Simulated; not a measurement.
BaSi (Cmcm): electronic heat capacity and spin susceptibility from the density of states

All numbers below come from DFT PBE, scalar-relativistic, plane waves, PAW.

Cutoff 420 eV; k points 10×10×10 on the computed 4-atom cell (Γ-centred); Gaussian smearing, width 0.10 eV; no spin polarisation.

Relaxed cell: Cmcm, a = 5.029 Å, b = 12.110 Å, c = 4.144 Å, α = 90.00°, β = 90.00°, γ = 90.00°, 4 atoms in the primitive cell. Whether it is the stable form of this composition wasn't checked.

The density of states at the Fermi level is 1.371 states/eV in the cell of 4 atoms (2 formula units; both spins, tetrahedra on a 15×15×15 mesh).

Problem. What Sommerfeld coefficient and Pauli susceptibility does this give?

Solution. Per formula unit N(E_F) = 0.686 states/eV. γ = (π²/3) k_B² N(E_F) N_A = 2.357 mJ/(mol K²) per state/eV, so γ = 1.6 mJ/(mol K²), a mole of formula units. χ_P = μ_B² N(E_F) N_A = 3.23×10⁻⁵ emu/mol per state/eV gives 2.2×10⁻⁵ emu/mol. This is the bare band result: a measured γ of the same phase is as a rule larger by a factor 1 + λ from phonons and spin fluctuations, the spin part of χ is larger by the Stoner factor, and a measured χ also holds orbital and core terms. N(E_F) at one energy is sensitive to the mesh where the density of states has sharp peaks.

Spin-orbit coupling is left out, which matters for the bands of heavy elements.

Cost: 1 run of about 1.8 core-minutes, on Arm Neoverse V2 (shared hosts).